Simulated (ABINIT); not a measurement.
# BP (P1) in ABINIT: convergence with pawecutdg

Aim: find how far pawecutdg must go before the results for BP settle, at PBEsol. This setting moves, with any that are tied to it; all else stays.

Program: ABINIT 10.8.3 (patched build). These are calculated values, not measurements. Logs are shortened: lines on timing, memory, paths and dates and some standing lists are left out, and cuts for length are marked. The log counts tension as positive stress, the text compression.

## 1. The cell of the first run

The typed cell holds 2 atoms: a = 3.209 Å, b = 3.209 Å, c = 3.209 Å, α = 60.00°, β = 60.00°, γ = 60.00°.

The cell isn't the ideal one: atoms moved at random, drawn with an rms of 0.05 Å.

## 2. With pawecutdg 20 Ha

run.abi

```
# Pseudopotentials
pp_dirpath "./"
pseudos "P.GGA_PBE-JTH.xml, B.GGA_PBE-JTH.xml"

# Structure
acell 3*1.0 Angstrom
rprim
     0.0000000000     2.2690000000     2.2690000000
     2.2690000000     0.0000000000     2.2690000000
     2.2690000000     2.2690000000     0.0000000000
ntypat 2
znucl 15 5
natom 2
typat 1 2
xcart
     3.4010948600     3.3990504910     3.4266460690
     0.0149209440    -0.0276182680    -0.0014839260 Angstrom
chkprim 0
chksymtnons 0
tolsym 1.0e-6

# Plane-wave basis
ecut 20.0
pawecutdg 20.0
pawxcdev 0

# k points
kptopt 1
ngkpt 10 10 10
nshiftk 1
shiftk 0.0 0.0 0.0

# Exchange and correlation
ixc -116133

# Bands and occupations
nband 8
occopt 6
tsmear 0.1 eV

# SCF cycle
nstep 100
tolvrs 1.0e-9

# Output
iomode 3
prtwf 0
prtden 0
prteig 0
prtebands 0
enunit 2
```

Potentials or basis: JTH PAW PBE v2.0.

Command:

```
$ abinit run.abi > log 2>&1
```

Run time: 74 s. Hardware: 1 thread of Arm Neoverse V1, shared host; peak memory 0.16 GiB.

Results (log left out):

```
Free energy                                           : -259.6670 eV
Pressure                                              : -1.7 GPa
Largest force                                         : 0.680 eV/Å
Band gap on the k mesh                                : 0.79 eV, indirect (least direct gap 2.80 eV)
Valence electrons inside the program's atomic spheres : P 1.62; B 1.85
```

## 3. With pawecutdg 24

run.abi: that of step 2 with these lines changed.

```diff
@@ -23,3 +23,3 @@
 ecut 20.0
-pawecutdg 20.0
+pawecutdg 24.0
 pawxcdev 0
```

Potentials or basis: JTH PAW PBE v2.0.

Command:

```
$ abinit run.abi > log 2>&1
```

Run time: 81 s. Hardware: 1 thread of Arm Neoverse V1, shared host; peak memory 0.16 GiB.

It converged, with:

- Free energy: -259.6671 eV
- Pressure: -1.7 GPa
- Largest force: 0.680 eV/Å
- Band gap on the k mesh: 0.79 eV, indirect (least direct gap 2.80 eV)
- Valence electrons inside the program's atomic spheres: P 1.61; B 1.85

## 4. With pawecutdg 30

run.abi: that of step 3 with these lines changed.

```diff
@@ -23,3 +23,3 @@
 ecut 20.0
-pawecutdg 24.0
+pawecutdg 30.0
 pawxcdev 0
```

Command:

```
$ abinit run.abi > log 2>&1
```

Wall time 81 s (1 thread of Arm Neoverse V1, shared host); peak memory 0.16 GiB.

The run converged. Its results:

* Free energy: -259.6671 eV
* Pressure: -1.7 GPa
* Largest force: 0.680 eV/Å
* Band gap on the k mesh: 0.79 eV, indirect (least direct gap 2.80 eV)
* Valence electrons inside the program's atomic spheres: P 1.61; B 1.85

## 5. With pawecutdg 36

run.abi: that of step 4 with these lines changed.

```diff
@@ -23,3 +23,3 @@
 ecut 20.0
-pawecutdg 30.0
+pawecutdg 36.0
 pawxcdev 0
```

Command:

```
$ abinit run.abi > log 2>&1
```

It took 81 s on 1 thread of Arm Neoverse V1, shared host; peak memory 0.17 GiB.

Results (log left out):

- Free energy: -259.6671 eV
- Pressure: -1.7 GPa
- Largest force: 0.680 eV/Å
- Band gap on the k mesh: 0.79 eV, indirect (least direct gap 2.80 eV)
- Valence electrons inside the program's atomic spheres: P 1.61; B 1.85

## 6. With pawecutdg 44

run.abi: that of step 5 with these lines changed.

```diff
@@ -23,3 +23,3 @@
 ecut 20.0
-pawecutdg 36.0
+pawecutdg 44.0
 pawxcdev 0
```

Potentials or basis: JTH PAW PBE v2.0.

Command:

```
$ abinit run.abi > log 2>&1
```

It took 82 s on 1 thread of Arm Neoverse V1, shared host; peak memory 0.17 GiB.

It converged, with:

| Quantity | Value |
| --- | --- |
| Free energy | -259.6671 eV |
| Pressure | -1.7 GPa |
| Largest force | 0.680 eV/Å |
| Band gap on the k mesh | 0.79 eV, indirect (least direct gap 2.80 eV) |
| Valence electrons inside the program's atomic spheres | P 1.61; B 1.85 |

## 7. With pawecutdg 54

run.abi: that of step 6 with these lines changed.

```diff
@@ -23,3 +23,3 @@
 ecut 20.0
-pawecutdg 44.0
+pawecutdg 54.0
 pawxcdev 0
```

Command:

```
$ abinit run.abi > log 2>&1
```

Run time: 82 s. Hardware: 1 thread of Arm Neoverse V1, shared host; peak memory 0.17 GiB.

It converged, with:

* Free energy: -259.6672 eV
* Pressure: -1.7 GPa
* Largest force: 0.680 eV/Å
* Band gap on the k mesh: 0.79 eV, indirect (least direct gap 2.80 eV)
* Valence electrons inside the program's atomic spheres: P 1.61; B 1.84

## 8. With pawecutdg 66

run.abi: that of step 7 with these lines changed.

```diff
@@ -23,3 +23,3 @@
 ecut 20.0
-pawecutdg 54.0
+pawecutdg 66.0
 pawxcdev 0
```

Potentials or basis: JTH PAW PBE v2.0.

Command:

```
$ abinit run.abi > log 2>&1
```

run.abo:

```text
.Version 10.8.3 of ABINIT
 Symmetries : space group P1 (#  1); Bravais aP (primitive triclinic)
================================================================================
 Values of the parameters that define the memory need of the present run
     intxc =       0    ionmov =       0      iscf =      17    lmnmax =       8
     lnmax =       4     mgfft =      27  mpssoang =       2    mqgrid =    3001
     natom =       2  nloc_mem =       2    nspden =       1   nspinor =       1
    nsppol =       1      nsym =       1    n1xccc =       1    ntypat =       2
    occopt =       6   xclevel =       2
       mpw =         685          nfft =       19683          nkpt =         504
 PAW method is used; the additional fine FFT grid is defined by:
   mgfftf=        48    nfftf =    110592
================================================================================
================================================================================

--------------------------------------------------------------------------------
------------- Echo of variables that govern the present computation ------------
--------------------------------------------------------------------------------
 -outvars: echo values of preprocessed input variables --------
            acell      1.8897261259E+00  1.8897261259E+00  1.8897261259E+00 Bohr
              amu      3.09737620E+01  1.08110000E+01
          chkprim           0
      chksymtnons           0
             ecut      2.00000000E+01 Hartree
           enunit           2
                       outvar_i_n : Printing only first  50 k-points.
              ixc     -116133
                       outvar_i_n : Printing only first  50 k-points.
         kptrlatt       10    0    0      0   10    0      0    0   10
          kptrlen      6.06384876E+01
            natom           2
            nband           8
            ngfft          27      27      27
          ngfftdg          48      48      48
             nkpt         504
            nstep         100
             nsym           1
           ntypat           2
                       prtocc : prtvol=0, do not print more k-points.
           occopt           6
        pawecutdg      6.60000000E+01 Hartree
         pawxcdev           0
           prtden           0
        prtebands           0
           prteig           0
            prtwf           0
            rprim      0.0000000000E+00  2.2690000000E+00  2.2690000000E+00
                       2.2690000000E+00  0.0000000000E+00  2.2690000000E+00
                       2.2690000000E+00  2.2690000000E+00  0.0000000000E+00
          spgroup           1
           tolsym      1.00000000E-06
           tolvrs      1.00000000E-09
           tsmear      3.67493222E-03 Hartree
            typat      1  2
           useylm           1
                       outvars : Printing only first  50 k-points.
           xangst      3.4010948600E+00  3.3990504910E+00  3.4266460690E+00
                       1.4920944000E-02 -2.7618268000E-02 -1.4839260000E-03
            xcart      6.4271378136E+00  6.4232745161E+00  6.4754226008E+00
                       2.8196497700E-02 -5.2190962592E-02 -2.8042137311E-03
             xred      7.5465000000E-01  7.5555100000E-01  7.4338900000E-01
                      -9.7010000000E-03  9.0470000000E-03 -2.4710000000E-03
            znucl       15.00000    5.00000

[... 128 lines left out ...]

 cartesian forces (hartree/bohr) at end:
    1      0.00579285295471    -0.00811475477373    -0.00868522303478
    2     -0.00579285295471     0.00811475477373     0.00868522303478
 frms,max,avg= 7.6341227E-03 8.6852230E-03  -3.094E-07 -5.642E-07 -2.795E-06 h/b

 cartesian forces (eV/Angstrom) at end:
    1      0.29788047571943    -0.41727746781144    -0.44661212524435
    2     -0.29788047571943     0.41727746781144     0.44661212524435
 frms,max,avg= 3.9256237E-01 4.4661213E-01  -1.591E-05 -2.901E-05 -1.437E-04 e/A
 length scales=  1.889726125908  1.889726125908  1.889726125908 bohr
              =  1.000000000000  1.000000000000  1.000000000000 angstroms
 Fermi (or HOMO) energy (hartree) =   0.34800   Average Vxc (hartree)=  -0.40657
 Eigenvalues (hartree) for nkpt= 504  k points:
 kpt#   1, nband=  8, wtk=  0.00100, kpt=  0.0000  0.0000  0.0000 (reduced coord)
  -0.26028    0.30218    0.30478    0.32202    0.42481    0.43593    0.43773    0.57902
      occupation numbers for kpt#   1
   2.00000    2.00000    2.00000    2.00000    0.00000    0.00000    0.00000    0.00000
 prteigrs : prtvol=0 or 1, do not print more k-points.

 Fermi (or HOMO) energy (eV) =   9.46961   Average Vxc (eV)= -11.06336
 Eigenvalues (   eV  ) for nkpt= 504  k points:
 kpt#   1, nband=  8, wtk=  0.00100, kpt=  0.0000  0.0000  0.0000 (reduced coord)
  -7.08270    8.22276    8.29339    8.76268   11.55973   11.86239   11.91135   15.75581
 prteigrs : prtvol=0 or 1, do not print more k-points.

--- !EnergyTerms
iteration_state     : {dtset: 1, }
comment             : Components of total free energy in Hartree
kinetic             :  4.35604635517881E+00
hartree             :  6.17254226461154E-01
xc                  : -3.40989253267488E+00
Ewald energy        : -1.04906488667945E+01
psp_core            :  2.35406728538727E-01
local_psp           : -2.91436237518621E+00
PAW spherical_terms :  2.06360110754554E+00
internal            : -9.54259535693135E+00
'-kT*entropy'       :  1.78715225063069E-06
total_energy        : -9.54259356977910E+00
total_energy_eV     : -2.59667199415674E+02
...

--- !EnergyTermsDC
iteration_state     : {dtset: 1, }
comment             : '"Double-counting" decomposition of free energy'
band_energy         :  5.57867398724411E-01
Ewald energy        : -1.04906488667945E+01
psp_core            :  2.35406728538727E-01
xc_dc               : -1.53801276747969E-01
PAW spherical_terms :  3.08581996219474E-01
internal            : -9.54259402005985E+00
'-kT*entropy'       :  1.78715225063069E-06
total_energy_dc     : -9.54259223290760E+00
total_energy_dc_eV  : -2.59667163037547E+02
...

--- !EnergyTermsWithPAWCore
iteration_state     : {dtset: 1, }
comment             : 'Components of total free energy, including PAW core contributions'
Total energy        : -3.66285649645524E+02
Total energy DC     : -3.66285648308652E+02
Total energy (eV)   : -9.96714028886442E+03
Total energy DC (eV): -9.96714025248630E+03
...

 Cartesian components of stress tensor (hartree/bohr^3)
  sigma(1 1)=  5.64872070E-05  sigma(3 2)=  2.69943168E-05
  sigma(2 2)=  5.74655514E-05  sigma(3 1)= -3.83811763E-05
  sigma(3 3)=  5.77628072E-05  sigma(2 1)= -4.11484990E-05

-Cartesian components of stress tensor (GPa)         [Pressure= -1.6840E+00 GPa]
- sigma(1 1)=  1.66191101E+00  sigma(3 2)=  7.94200220E-01
- sigma(2 2)=  1.69069489E+00  sigma(3 1)= -1.12921319E+00
- sigma(3 3)=  1.69944046E+00  sigma(2 1)= -1.21063064E+00

== END DATASET(S) ==============================================================
================================================================================

 -outvars: echo values of variables after computation  --------
            acell      1.8897261259E+00  1.8897261259E+00  1.8897261259E+00 Bohr
           etotal     -9.5425922329E+00
            fcart      5.7928529547E-03 -8.1147547737E-03 -8.6852230348E-03
                      -5.7928529547E-03  8.1147547737E-03  8.6852230348E-03
            rprim      0.0000000000E+00  2.2690000000E+00  2.2690000000E+00
                       2.2690000000E+00  0.0000000000E+00  2.2690000000E+00
                       2.2690000000E+00  2.2690000000E+00  0.0000000000E+00
           strten      5.6487207018E-05  5.7465551407E-05  5.7762807210E-05
                       2.6994316793E-05 -3.8381176308E-05 -4.1148498993E-05
           xangst      3.4010948600E+00  3.3990504910E+00  3.4266460690E+00
                       1.4920944000E-02 -2.7618268000E-02 -1.4839260000E-03
             xred      7.5465000000E-01  7.5555100000E-01  7.4338900000E-01
                      -9.7010000000E-03  9.0470000000E-03 -2.4710000000E-03
 Calculation completed.
```

It took 82 s on 1 thread of Arm Neoverse V1, shared host; peak memory 0.18 GiB.

Results:

```
Free energy                                           : -259.6672 eV
Pressure                                              : -1.7 GPa
Largest force                                         : 0.680 eV/Å
Band gap on the k mesh                                : 0.79 eV, indirect (least direct gap 2.80 eV)
Valence electrons inside the program's atomic spheres : P 1.61; B 1.85
```

## 9. Result

```
pawecutdg  energy less the tightest run (meV/atom)  SCF cycles  CPU time (s)  peak memory (GiB)
    20 Ha                                     0.08           9            74               0.16
       24                                     0.04          10            81               0.16
       30                                     0.03          10            81               0.16
       36                                     0.01          10            81               0.17
       44                                     0.01          10            82               0.17
       54                                     0.00          10            82               0.17
       66                                     0.00          10            82               0.18
```

Against the tightest run, the energy stays within 1 meV/atom from 20 Ha on. The tightest run that finished is the yardstick and may itself not be fully converged.

Caveats: the PAW data sets were made with another functional, which shifts forces and pressure a little.
